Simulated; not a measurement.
C: the effect of functional

C:

```xyz
2
Lattice="2.1130 -1.2200 0.0000 2.1130 1.2200 0.0000 -1.3698 0.0000 3.4793" Properties=species:S:1:pos:R:3 pbc="T T T"
C    -0.6654    0.0000    3.4790
C     3.5217    0.0000    0.0003
```

This is a stacking variant of graphite.

The cell isn't the ideal one: volume scaled by 0.98.

Alike in all runs:

* Program: an electronic-structure code
* Task: single point
* Potentials or basis: all-electron LAPW, scalar-relativistic
* Basis error allowed: 0.001 eV/atom
* k mesh: 13 × 13 × 8
* Occupations: fermi-dirac, width 0.05 eV
* Spin: no spin polarisation

```tsv
functional	cutoff	gap on the mesh (eV)	pressure (GPa)
LDA	539 eV (chosen from the basis error)	0.91	1.5
PBEsol	536 eV (chosen from the basis error)	0.92	6.5
r2SCAN	535 eV (chosen from the basis error)	?	?
```

Problem. What does the run with functional r2SCAN give?

Solution. gap on the mesh 1.00 eV; pressure 5.4 GPa.

Caveats: an odd mesh through Γ misses points on the zone boundary, where band edges often lie; this functional lacks dispersion, which binds the layers, so the pressure and a relaxed spacing across them are unreliable (some runs).

Wall-clock times with 2 atoms in the input: r2SCAN single point, 61 s; PBEsol single point, 75 s; LDA single point, 82 s. They ran on one thread of Intel Xeon at 2.5 GHz (Skylake/Cascade Lake). This isn't a like-for-like benchmark. The hosts were shared, so the times are rough. The program was a development build.
